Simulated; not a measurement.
Input, command and steps of a relaxation.

```yaml
crystal:
  lattice:
    - [2.7135284436, -6.3802849575, 0.0]
    - [2.7135284436, 6.3802849575, 0.0]
    - [0.0, 0.0, 4.7538447366]
  atoms:
    - { symbol: Ba, position: [0.8656495219, 0.1343504781, 0.75] }
    - { symbol: Ba, position: [0.1343504781, 0.8656495219, 0.25] }
    - { symbol: Sn, position: [0.5727068363, 0.4272931637, 0.75] }
    - { symbol: Sn, position: [0.4272931637, 0.5727068363, 0.25] }
basis:
  ecutwfc: 500
kpoints:
  mp_grid: { grid: [8, 8, 10] }
hamiltonian:
  xc: r2scan
scf:
  occupations: { method: gaussian, width: 0.1 }
output:
  forces: true
  stress: true
  eigenvalues: true
relax:
  adjacent_minimum: "off"
  f_tol: 0.01
  max_steps: 30
  cell: { stress_tol: 0.1, fix: [volume] }
```

```bash
dft run input.yaml --threads 1 --pin off --max-ram 2560MiB --backend cpu --events-out ev --progress --plain --runs-dir out
```

Method: DFT r2SCAN, scalar-relativistic, plane waves, PAW.

The volume is held at 1.03 times that of the relaxed cell.

Of 4 frames 3 are shown, positions in Å and forces in eV/Å; the SCF threshold varies from step to step. Steps run on the plane waves of an earlier cell, with a Pulay correction in the pressure. The basis is chosen afresh for the last frame, the zero of the energies, and at times for earlier ones too; energy and pressure step there, also at an unchanged geometry.

```xyz
4
Lattice="2.7135 -6.3803 0.0000 2.7135 6.3803 0.0000 0.0000 0.0000 4.7538" Properties=species:S:1:pos:R:3:forces:R:3 pbc="T T T" step=1 free_energy_over_end_meV_per_atom=0.22 pressure_GPa=-0.89
Ba    2.7135   -4.6659    3.5654    0.0000   -0.0407    0.0000
Ba    2.7135    4.6659    1.1885    0.0000    0.0407    0.0000
Sn    2.7135   -0.9278    3.5654    0.0000    0.0578    0.0000
Sn    2.7135    0.9278    1.1885    0.0000   -0.0578    0.0000
4
Lattice="2.7123 -6.3820 0.0000 2.7123 6.3820 0.0000 0.0000 0.0000 4.7548" Properties=species:S:1:pos:R:3:forces:R:3 pbc="T T T" step=2 free_energy_over_end_meV_per_atom=0.02 pressure_GPa=-0.84
Ba    2.7123   -4.6746    3.5661    0.0000   -0.0113    0.0000
Ba    2.7123    4.6746    1.1887    0.0000    0.0113    0.0000
Sn    2.7123   -0.9200    3.5661    0.0000   -0.0072    0.0000
Sn    2.7123    0.9200    1.1887    0.0000    0.0072    0.0000
4
Lattice="2.7105 -6.3864 0.0000 2.7105 6.3864 0.0000 0.0000 0.0000 4.7545" Properties=species:S:1:pos:R:3:forces:R:3 pbc="T T T" step=4 free_energy_over_end_meV_per_atom=0.00 pressure_GPa=-0.84
Ba    2.7105   -4.6815    3.5659    0.0000    0.0006    0.0000
Ba    2.7105    4.6815    1.1886    0.0000   -0.0006    0.0000
Sn    2.7105   -0.9214    3.5659    0.0000   -0.0002    0.0000
Sn    2.7105    0.9214    1.1886    0.0000    0.0002    0.0000
```

Time: 5.5 min on 1 thread of Arm Neoverse V1, with other jobs on the host, peak memory 1.2 GiB.